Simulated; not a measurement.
# Li2FeS2 (Immm): notebook

The runs below take Li2FeS2 through single point, with PBE.

Program: an electronic-structure code. These are calculated values, not measurements. Logs are shortened: lines on timing, memory, paths and dates and some standing lists are left out, and cuts for length are marked.

## Step 1: The crystal as given

The structure is orthorhombic, space group Immm (No. 71). Conventional cell: a = 3.390 Å, b = 4.659 Å, c = 11.038 Å, α = 90.00°, β = 90.00°, γ = 90.00°. Fe (site symmetry mmm) is surrounded by 4 S at 2.27 Å. S (site symmetry mm2) is surrounded by 2 Fe at 2.27 Å and 4 Li at 2.43 to 2.49 Å. Around Li (site symmetry mm2) lie 4 S at 2.43 to 2.49 Å.

The cell comes from a database or a generator and needn't be the stable form of this composition.

## Step 2: Single point, PBE, collinear spin, ferromagnetic start

Contents of input.yaml:

```yaml
crystal:
  lattice:
    - [-1.694771, 2.329354, 5.518847]
    - [1.694771, -2.329354, 5.518847]
    - [1.694771, 2.329354, -5.518847]
  atoms:
    - { symbol: Fe, position: [0.0, 0.0, 0.0], spin: 1.5 }
    - { symbol: S, position: [0.136185, 0.636185, 0.5] }
    - { symbol: S, position: [0.863815, 0.363815, 0.5] }
    - { symbol: Li, position: [0.301589, 0.301589, 0.0] }
    - { symbol: Li, position: [0.698411, 0.698411, 0.0] }
hamiltonian:
  xc: pbe
  pseudopotentials: { kind: paw }
magnetization:
  spin_polarized: true
  initial_magnetization: 1.5
  spin_locking: { lock_magnetization: hard }
kpoints:
  mp_grid: { grid: [8, 8, 8] }
scf:
  occupations: { method: fermi_dirac, width: 0.05 }
  lower_state_search: "off"
output:
  forces: true
  stress: true
  eigenvalues: true
```

Potentials or basis: built-in PAW.

Command:

```console
> dft run input.yaml --threads 2 --pin off --max-ram 5632MiB --backend cpu --events-out ev --progress --plain --runs-dir out
```

The log of the run:

```text
Warning: output.stress: scf.convergence.dr2_threshold = 1e-7 eV (the SCF's general default) is looser than the 5e-10 eV advised for a printed stress (1e-10 eV for each atom of the cell: 5). What an SCF threshold leaves in a stress goes as its square root, and in the free energy as the threshold itself, and one threshold admits the most on a small cell: of the crystals measured, under no hybrid functional and no lock of the moments, on runs that ended without the residual-converged pass, on stresses that held no estimate of that error, the worst erred by over 100 MPa in a component at 1e-7 eV an atom and by under 5 at 1e-10. Set scf.convergence.dr2_threshold to 5e-10 eV or tighter. The threshold is an SCF's pass mark: one that does not reach it within its budget of iterations ends unconverged, or closes short of it on a stop that the run arms, and scf.convergence.dr2_threshold's page says what that costs each kind of run
Warning: RAYON_NUM_THREADS=2 ignored (pool sized by the plan → 2); use --threads N
basis.fft_grid_basis auto: the FFT boxes are laid along the combinations [[1, 0, 1], [0, 1, 1], [0, 0, 1]] of the cell's own vectors, 4.659, 3.390 and 6.225 Å long. The dense box has 32×24×45 points. Along the cell's own vectors, as sized, it would have 45×45×45, 2.64 times as many. Of the 8 symmetry operations that the crystal satisfies within crystal.symmetry.tolerance (time reversal apart; of a slab, those that keep its plane) the dense box along the cell's own vectors carries 8, and the one as laid loses 6 of those. basis.fft_grid_basis: typed keeps the cell's own vectors: state it where this run's energies or levels are differenced outside the engine with another run's, or held beside a run that keeps those vectors.
Engine: dft, aarch64-unknown-linux-gnu
Pseudopotentials: kind: paw
Pseudopotential: Fe, paw, valence charge 16, recommended cutoff 420 eV (normal), Fe.paw
Pseudopotential: S, paw, valence charge 6, recommended cutoff 420 eV (normal), S.paw
Pseudopotential: Li, paw, valence charge 3, recommended cutoff 420 eV (normal), Li.paw
Functional definition: PBE
  parameter kappa = 0.804
  parameter beta = 0.06672455060314922
  exchange = pbe_x(kappa = kappa, mu = beta*pi^2/3)
  correlation = pbe_c(beta = beta)
Crystal: 5 atoms, lattice volume = 87.147 Å³
Basis set: ecut = 420 eV, 1701 PW (Γ), FFT grids on a1+a3, a2+a3, a3, exchange–correlation on 64×48×90 points (8 copies of the dense FFT grid, shifted against one another)
Bands: 23, of which v1, the nominal top of the filled ones, is band 17 counted from 1 (16 counted from 0)
Symmetry: 8 space group operations
Space group: Immm (ITA 71), of the structure as read, at distance tolerance 4.4e-5 Å
Magnetic group: BNS 71.533 (UNI 631), of the structure as read, at distance tolerance 4.4e-5 Å
k-points: 95 of 512
Non-local potential: Fe, projectors of the file, l = 0: 3, l = 1: 2, l = 2: 3, l = 3: 1
Non-local potential: S, projectors of the file, l = 0: 2, l = 1: 2, l = 2: 2
Non-local potential: Li, projectors of the file, l = 0: 3, l = 1: 2, l = 2: 1
PAW form: soft (Blöchl's): semilocal exchange-correlation on the pseudo side does not see the compensation charge
PAW one-centre angular grid: Fe, 590 points (default); XC on 64 Gauss nodes
PAW one-centre angular grid: S, 110 points (default); XC on 64 Gauss nodes
PAW one-centre angular grid: Li, 110 points (default); XC on 64 Gauss nodes
Initial density: superposition of atomic densities (chi_scale 0.1, normalization cell, long waves kept (reshape's long-wave potential 0.02 eV rms))
Starting moments: Σ|m| = 1.5 μB on 1 of 5 sites
Initial wavefunctions: pseudopotential atomic-orbital guess
Functional: x = pbe(κ = 0.804, μ = 0.2195149727645171), c = pbe(β = 0.06672455060314922)
SCF iter   1: F=—  HF=-6701.472913 eV  |F-HF|=—  |Δ(HF+E_count)|=         —  Δρ=1.48e-1 (↑9.22e-2 ↓1.48e-1)  dr2=5.56e1  dr2_m=6.67e-1  M=1.500 μB ∫|m|=1.504 μB  β_m=0.30  ethr=3.10e-3  ⟨swp⟩=6.1  Hψ=19957  notcnv=0
preconditioner: auto → Kerker (q_TF=auto, 2.332 Å⁻¹)  [metal: Δε(μ)=0.006 eV  Ē_g=7.986 eV  σ=0.050 eV  W_gap=0.03  n_scr=20 (ndim 8)  ℏωp=18.7 eV  f_vac=0.000  D(μ)=3.64/eV (n_scr^D=34)]
spin=Collinear: Kerker preconditioning applied to the charge; magnetization (m = ρ↑ − ρ↓) channel mixes plain (no charge-response kernel on spin).
SCF iter   2: F=—  HF=-6699.773859 eV  |F-HF|=—  |Δ(HF+E_count)|=    1.70e0  Δρ=9.24e-2 (↑7.99e-2 ↓9.24e-2)  dr2=2.08e1  dr2_m=1.45e-1  M=1.500 μB ∫|m|=1.737 μB  β_m=0.24  ethr=3.10e-3  ⟨swp⟩=4.0  Hψ=12337  notcnv=0  defer=165
SCF iter   3: F=—  HF=-6697.480533 eV  |F-HF|=—  |Δ(HF+E_count)|=    2.29e0  Δρ=2.63e-2 (↑2.21e-2 ↓2.63e-2)  dr2=8.86e-1  dr2_m=1.07e-1  M=1.500 μB ∫|m|=1.642 μB  β_m=0.62  ethr=3.10e-3  ⟨swp⟩=3.1  Hψ=11079  notcnv=0  defer=32
SCF iter   4: F=—  HF=-6697.428714 eV  |F-HF|=—  |Δ(HF+E_count)|=   5.18e-2  Δρ=1.66e-2 (↑7.19e-3 ↓1.66e-2)  dr2=2.30e-1  dr2_m=5.96e-2  M=1.500 μB ∫|m|=1.732 μB  β_m=0.76  ethr=2.61e-3  ⟨swp⟩=2.6  Hψ=9182  notcnv=0  defer=135
SCF iter   5: F=—  HF=-6697.509418 eV  |F-HF|=—  |Δ(HF+E_count)|=   8.07e-2  Δρ=1.03e-2 (↑8.22e-3 ↓1.03e-2)  dr2=2.12e-1  dr2_m=1.31e-2  M=1.500 μB ∫|m|=1.766 μB  β_m=0.82  ethr=6.77e-4  ⟨swp⟩=2.4  Hψ=6612  notcnv=0  defer=137
SCF iter   6: F=—  HF=-6697.517075 eV  |F-HF|=—  |Δ(HF+E_count)|=   7.66e-3  Δρ=3.48e-3 (↑2.49e-3 ↓3.48e-3)  dr2=3.58e-2  dr2_m=9.47e-4  M=1.500 μB ∫|m|=1.779 μB  β_m=0.84  ethr=6.23e-4  ⟨swp⟩=2.1  Hψ=6678  notcnv=0  defer=131
SCF iter   7: F=—  HF=-6697.517267 eV  |F-HF|=—  |Δ(HF+E_count)|=   1.91e-4  Δρ=1.45e-3 (↑1.45e-3 ↓1.10e-3)  dr2=8.14e-3  dr2_m=5.90e-4  M=1.500 μB ∫|m|=1.780 μB  β_m=0.92  ethr=1.05e-4  ⟨swp⟩=2.0  Hψ=5856  notcnv=0  defer=132
SCF iter   8: F=—  HF=-6697.520203 eV  |F-HF|=—  |Δ(HF+E_count)|=   2.94e-3  Δρ=1.68e-3 (↑1.07e-3 ↓1.68e-3)  dr2=5.60e-3  dr2_m=5.06e-4  M=1.500 μB ∫|m|=1.779 μB  β_m=0.96  ethr=2.39e-5  ⟨swp⟩=2.0  Hψ=6348  notcnv=0  defer=132
SCF iter   9: F=—  HF=-6697.522171 eV  |F-HF|=—  |Δ(HF+E_count)|=   1.97e-3  Δρ=1.23e-3 (↑1.13e-3 ↓1.23e-3)  dr2=4.37e-4  dr2_m=1.03e-3  M=1.500 μB ∫|m|=1.784 μB  β_m=0.98  ethr=1.65e-5  ⟨swp⟩=2.4  Hψ=7183  notcnv=0  defer=134
SCF iter  10: F=—  HF=-6697.525575 eV  |F-HF|=—  |Δ(HF+E_count)|=   3.40e-3  Δρ=1.54e-3 (↑1.21e-3 ↓1.54e-3)  dr2=2.70e-4  dr2_m=1.46e-3  M=1.500 μB ∫|m|=1.795 μB  β_m=0.98  ethr=1.28e-6  ⟨swp⟩=2.0  Hψ=8499  notcnv=0  defer=134
SCF iter  11: F=—  HF=-6697.528040 eV  |F-HF|=—  |Δ(HF+E_count)|=   2.46e-3  Δρ=1.48e-3 (↑1.48e-3 ↓1.32e-3)  dr2=2.26e-4  dr2_m=1.55e-3  M=1.500 μB ∫|m|=1.801 μB  β_m=0.99  ethr=7.95e-7  ⟨swp⟩=2.0  Hψ=7723  notcnv=0  defer=133
SCF iter  12: F=—  HF=-6697.529947 eV  |F-HF|=—  |Δ(HF+E_count)|=   1.91e-3  Δρ=1.33e-3 (↑1.20e-3 ↓1.33e-3)  dr2=2.52e-4  dr2_m=1.20e-3  M=1.500 μB ∫|m|=1.804 μB  β_m=0.09  ethr=6.65e-7  ⟨swp⟩=2.0  Hψ=7317  notcnv=0  defer=133
SCF iter  13: F=—  HF=-6697.531374 eV  |F-HF|=—  |Δ(HF+E_count)|=   1.43e-3  Δρ=1.55e-3 (↑8.27e-4 ↓1.55e-3)  dr2=5.76e-4  dr2_m=1.04e-3  M=1.500 μB ∫|m|=1.802 μB  β_m=0.08  ethr=6.65e-7  ⟨swp⟩=2.0  Hψ=7477  notcnv=0  defer=133
SCF iter  14: F=—  HF=-6697.533059 eV  |F-HF|=—  |Δ(HF+E_count)|=   1.68e-3  Δρ=9.27e-4 (↑8.82e-4 ↓9.27e-4)  dr2=7.15e-4  dr2_m=2.87e-4  M=1.500 μB ∫|m|=1.809 μB  β_m=0.80  ethr=6.65e-7  ⟨swp⟩=2.0  Hψ=7613  notcnv=0  defer=133
SCF iter  15: F=—  HF=-6697.533404 eV  |F-HF|=—  |Δ(HF+E_count)|=   3.45e-4  Δρ=4.90e-4 (↑4.69e-4 ↓4.90e-4)  dr2=2.15e-4  dr2_m=1.06e-4  M=1.500 μB ∫|m|=1.810 μB  β_m=0.90  ethr=6.65e-7  ⟨swp⟩=2.1  Hψ=6954  notcnv=0  defer=134
SCF iter  16: F=—  HF=-6697.533593 eV  |F-HF|=—  |Δ(HF+E_count)|=   1.88e-4  Δρ=4.64e-4 (↑4.64e-4 ↓3.60e-4)  dr2=4.20e-4  dr2_m=2.79e-5  M=1.500 μB ∫|m|=1.811 μB  β_m=0.75  ethr=6.31e-7  ⟨swp⟩=2.0  Hψ=7532  notcnv=0  defer=134
SCF iter  17: F=—  HF=-6697.532915 eV  |F-HF|=—  |Δ(HF+E_count)|=   6.78e-4  Δρ=7.31e-4 (↑5.65e-4 ↓7.31e-4)  dr2=9.00e-5  dr2_m=3.09e-4  M=1.500 μB ∫|m|=1.814 μB  β_m=0.69  ethr=6.31e-7  ⟨swp⟩=2.0  Hψ=7567  notcnv=0  defer=134
SCF iter  18: F=—  HF=-6697.533566 eV  |F-HF|=—  |Δ(HF+E_count)|=   6.52e-4  Δρ=1.62e-4 (↑1.10e-4 ↓1.62e-4)  dr2=2.12e-5  dr2_m=2.67e-6  M=1.500 μB ∫|m|=1.812 μB  β_m=0.76  ethr=2.65e-7  ⟨swp⟩=2.0  Hψ=8158  notcnv=0  defer=135
SCF iter  19: F=—  HF=-6697.533557 eV  |F-HF|=—  |Δ(HF+E_count)|=   9.30e-6  Δρ=1.76e-4 (↑1.76e-4 ↓4.78e-5)  dr2=1.12e-5  dr2_m=8.87e-6  M=1.500 μB ∫|m|=1.812 μB  β_m=0.88  ethr=6.24e-8  ⟨swp⟩=2.0  Hψ=7719  notcnv=0  defer=136
SCF iter  20: F=—  HF=-6697.533570 eV  |F-HF|=—  |Δ(HF+E_count)|=   1.29e-5  Δρ=3.58e-5 (↑2.36e-5 ↓3.58e-5)  dr2=1.17e-6  dr2_m=5.30e-7  M=1.500 μB ∫|m|=1.812 μB  β_m=0.94  ethr=3.31e-8  ⟨swp⟩=2.0  Hψ=7309  notcnv=0  defer=137
SCF iter  21: F=—  HF=-6697.533571 eV  |F-HF|=—  |Δ(HF+E_count)|=   1.13e-6  Δρ=2.35e-5 (↑2.35e-5 ↓1.16e-5)  dr2=2.83e-7  dr2_m=2.06e-7  M=1.500 μB ∫|m|=1.812 μB  β_m=0.97  ethr=3.44e-9  ⟨swp⟩=2.2  Hψ=6002  notcnv=0  defer=137
iter 22 did not close the SCF: its close was put off for a magnetic moment that had not settled (scf_convergence_deferred on its scf_iter line)
SCF iter  22: F=-6697.533572 eV  HF=-6697.533572 eV  |F-HF|=2.76e-8  |Δ(HF+E_count)|=   3.86e-7  Δρ=7.70e-6 (↑7.70e-6 ↓4.94e-6)  dr2=5.76e-8  dr2_m=1.36e-8  M=1.500 μB ∫|m|=1.812 μB  β_m=0.98  ethr=2.94e-10  ⟨swp⟩=6.1  Hψ=19600  notcnv=0
iter 23 met the thresholds in force, and the SCF goes on: an eigenvalue changes by 0.58 meV, over its tolerance of 0.50 meV (output.eigenvalues, Limitations)
SCF iter  23: F=-6697.533572 eV  HF=-6697.533572 eV  |F-HF|=3.79e-9  |Δ(HF+E_count)|=   2.39e-8  Δρ=3.43e-6 (↑3.43e-6 ↓1.14e-6)  dr2=1.01e-8  dr2_m=2.20e-9  M=1.500 μB ∫|m|=1.812 μB  β_m=0.89  ethr=1.69e-10  ⟨swp⟩=1.6  Hψ=12975  notcnv=0
SCF iter  24: F=-6697.533572 eV  HF=-6697.533572 eV  |F-HF|=1.64e-11  |Δ(HF+E_count)|=   3.44e-9  Δρ=4.91e-7 (↑3.73e-7 ↓4.91e-7)  dr2=9.20e-10  dr2_m=1.05e-11  M=1.500 μB ∫|m|=1.812 μB  ethr=2.98e-11  ⟨swp⟩=1.8  Hψ=12393  notcnv=0
SCF 1 converged in 24 iterations: F = -6697.533572 eV  dr2 = 9.20e-10
SCF converged after 24 iterations
Stability checked in part: among states of this total moment the steps that led to this state did not find it unstable. No probe was made; neither looks for a lower state of another moment (fixed_total_moment; see scf.lower_state_search)
an eigenvalue changed by more than its tolerance at an iteration that met the thresholds in force, so the SCF went on 1 time: the last check found none over its tolerance
Magnetization: 1.5000 μB (17.7500 up, 16.2500 down)
Absolute magnetization: 1.8274 μB (∫|ρ↑−ρ↓|, with the PAW one-centre terms)
Spin contamination: 0.2361 ħ² per cell (⟨S²⟩ above its minimum at these occupations)
Per-site moments (μB) at R_I (Å): [(1.4139222849158606, 0.9344526168452687), (-0.009664541668475968, 0.9344526168452688), (-0.009664541668475987, 0.9344526168452687), (0.004630640957926738, 1.001757556296379), (0.004630640957926632, 1.0017575562963792)]
Free energy (F): -6697.533572 eV
Harris-Foulkes:  -6697.533572 eV  (|F-HF|=1.64e-11)
Internal energy: -6697.504157 eV  (E = F + TS)
E sigma→0 (E₀):  -6697.518864 eV
Entropy (-TS):   -0.029414 eV (-5.883 meV/atom)
Fermi energy:    5.642725 (↑ 5.207071, ↓ 6.078379) eV
--- Per-component energies (eV) ---
  E_band       = -581.270302
  E_kinetic    = 609.690909
  E_local      = -4343.350890  (includes V_loc(G=0)·N_el)
  E_nonlocal   = 212.887722
  E_hartree    = 1815.594224
  E_xc         = -333.660549
  E_vxc        = -354.371598  (∫ρ·V_xc dr)
  E_paw        = -2611.028129  (= ΣΔE_a)
  E_vpaw       = -337.313622  (= ΣTr[D̂ρ^β])
  E_aug_tail   = 0.000749  (compensation charges beyond the density's cutoff)
  E_ewald      = -2047.638193
  E_smearing   = -0.029414  (= −TS)
  E_closure    = 0.000000  (closes the sum)
  Σ components = -6697.533572   (vs F -6697.533572, Δ=0.00e0)
--- Forces (eV/Å), atoms counted from 1 ---
  atom   1  Fe     0.00000000     0.00000000     0.00000000
  atom   2  S      0.00000000     0.00000000    -0.07076309
  atom   3  S      0.00000000     0.00000000     0.07076309
  atom   4  Li     0.00000000     0.00000000     0.05529285
  atom   5  Li     0.00000000     0.00000000    -0.05529285
  max |Σ_I F_I| component: 6.94e-18 eV/Å
--- Stress (GPa, compression-positive) ---
        0.728154       0.000000       0.000000
        0.000000       0.212129       0.000000
        0.000000       0.000000       0.029262
  P = ⅓ Tr σ = 0.3232 GPa (3.232 kbar)
--- Band table (eV; the first three rows and the last of 190) ---
  k-point 0 ↑: bands = ["-81.7346", "-47.9652", "-47.8351", "-47.6555", "-40.3999", "-40.3880", "-8.1788", "-6.7869", "-0.1708", "1.4471", "1.6759", "2.4728", "3.8673", "4.1558", "4.2996", "4.3819", "4.5523", "4.6752", "7.0031", "8.3308", "9.6975", "11.5035", "11.9759"]
  k-point 1 ↑: bands = ["-81.7345", "-47.9667", "-47.8351", "-47.6553", "-40.3988", "-40.3886", "-8.0480", "-6.7719", "0.0060", "1.5184", "1.6315", "2.2348", "3.1308", "3.9980", "4.0193", "4.5829", "4.6833", "4.8802", "6.8196", "8.7077", "10.1245", "11.4346", "12.2768"]
  k-point 2 ↑: bands = ["-81.7343", "-47.9701", "-47.8348", "-47.6549", "-40.3959", "-40.3900", "-7.7017", "-6.7358", "0.4771", "1.3570", "1.6301", "1.9256", "1.9681", "3.2969", "4.2927", "4.5408", "4.8617", "5.0714", "6.8855", "8.6452", "10.9144", "11.4862", "11.8933"]
  k-point 94 ↓: bands = ["-80.0543", "-46.4807", "-46.3561", "-45.6778", "-40.3958", "-40.3839", "-7.8504", "-7.2804", "0.9276", "1.4605", "2.3169", "2.9244", "2.9319", "3.6729", "4.6497", "5.0931", "6.4448", "7.0039", "8.3371", "9.1156", "10.0957", "10.1248", "11.9725"]
```

It took 28 s on 2 threads of Arm Neoverse V1, shared host; peak memory 0.56 GiB.

What came out:

* Free energy: -6697.5336 eV
* Pressure: 0.3 GPa
* Largest force: 0.071 eV/Å
* Net moment: 1.50 μB per cell
* Absolute moment: 1.83 μB per cell
* Site moments: Fe +1.41; S -0.01; Li +0.00 μB

Forces in eV/Å, atoms in the order of the input:
```
Fe   0.000  0.000  0.000
S    0.000  0.000 -0.071
S    0.000  0.000  0.071
Li   0.000  0.000  0.055
Li   0.000  0.000 -0.055
```

Stress tensor (GPa, compression positive):
```
0.73 0.00 0.00
0.00 0.21 0.00
0.00 0.00 0.03
```

Caveat: the total moment is fixed, so each spin has its own Fermi level; a cell with one magnetic atom can't hold antiferromagnetic order, which such compounds often take; the thresholds are loose for stress.

## Step 3: Single point, PBE, collinear spin, ferromagnetic start

input.yaml: that of step 2 with these lines changed.

```diff
@@ -6,3 +6,3 @@
   atoms:
-    - { symbol: Fe, position: [0.0, 0.0, 0.0], spin: 1.5 }
+    - { symbol: Fe, position: [0.0, 0.0, 0.0], spin: 2.2 }
     - { symbol: S, position: [0.136185, 0.636185, 0.5] }
@@ -16,3 +16,3 @@
   spin_polarized: true
-  initial_magnetization: 1.5
+  initial_magnetization: 2.2
   spin_locking: { lock_magnetization: hard }
```

Potentials or basis: built-in PAW.

Command:

```console
> dft run input.yaml --threads 2 --pin off --max-ram 5632MiB --backend cpu --events-out ev --progress --plain --runs-dir out
```

Run time: 20 s. Hardware: 2 threads of Arm Neoverse V1, shared host; peak memory 0.56 GiB.

Results (log left out):

```yaml
Free_energy: -6697.7535 eV
Pressure: 1.5 GPa
Largest_force: 0.137 eV/Å
Net_moment: 2.20 μB per cell
Absolute_moment: 2.46 μB per cell
Site_moments: Fe +2.03; S -0.00; Li +0.01 μB
```

Forces on the atoms (eV/Å):
```
Fe   0.000  0.000  0.000
S    0.000  0.000  0.137
S    0.000  0.000 -0.137
Li   0.000  0.000  0.053
Li   0.000  0.000 -0.053
```

Stress tensor (GPa, compression positive):
```
2.38 0.00 0.00
0.00 0.24 0.00
0.00 0.00 1.76
```

Caveat: the total moment is fixed, so each spin has its own Fermi level; a cell with one magnetic atom can't hold antiferromagnetic order, which such compounds often take; the thresholds are loose for stress.

## Step 4: Single point, PBE, collinear spin, ferromagnetic start

input.yaml: that of step 3 with these lines changed.

```diff
@@ -6,3 +6,3 @@
   atoms:
-    - { symbol: Fe, position: [0.0, 0.0, 0.0], spin: 2.2 }
+    - { symbol: Fe, position: [0.0, 0.0, 0.0], spin: 3.0 }
     - { symbol: S, position: [0.136185, 0.636185, 0.5] }
@@ -16,3 +16,3 @@
   spin_polarized: true
-  initial_magnetization: 2.2
+  initial_magnetization: 3.0
   spin_locking: { lock_magnetization: hard }
```

Command:

```console
> dft run input.yaml --threads 2 --pin off --max-ram 5632MiB --backend cpu --events-out ev --progress --plain --runs-dir out
```

Wall time 20 s (2 threads of Arm Neoverse V1, shared host); peak memory 0.56 GiB.

It converged, with:

- Free energy: -6697.6337 eV
- Pressure: 3.6 GPa
- Largest force: 0.844 eV/Å
- Net moment: 3.00 μB per cell
- Absolute moment: 3.10 μB per cell
- Site moments: Fe +2.61; S +0.05; Li +0.01 μB

Forces on the atoms (eV/Å):
```
Fe   0.000  0.000  0.000
S    0.000  0.000  0.844
S    0.000  0.000 -0.844
Li   0.000  0.000  0.032
Li   0.000  0.000 -0.032
```

Stress tensor (GPa, compression positive):
```
4.23 0.00 0.00
0.00 0.17 0.00
0.00 0.00 6.26
```

Caveat: the total moment is fixed, so each spin has its own Fermi level; a cell with one magnetic atom can't hold antiferromagnetic order, which such compounds often take; the thresholds are loose for stress.

## Step 5: The runs side by side

| fixed moment (μB) | pressure (GPa) | moment (μB) | largest force (eV/Å) |
| --- | --- | --- | --- |
| 1.5 | 0.3 | 1.50 | 0.07 |
| 2.2 | 1.5 | 2.20 | 0.14 |
| 3.0 | 3.6 | 3.00 | 0.84 |

Alike in all rows: task single point; level PBE; potentials or basis built-in PAW; spin collinear, ferromagnetic start; cell as given; k mesh 8 × 8 × 8; cutoff (eV) 420; smearing fermi-dirac 0.05 eV.

Caveats: the total moment is fixed, so each spin has its own Fermi level; a cell with one magnetic atom can't hold antiferromagnetic order, which such compounds often take; the thresholds are loose for stress.

Absolute energies hang on the potentials; compare differences alone.
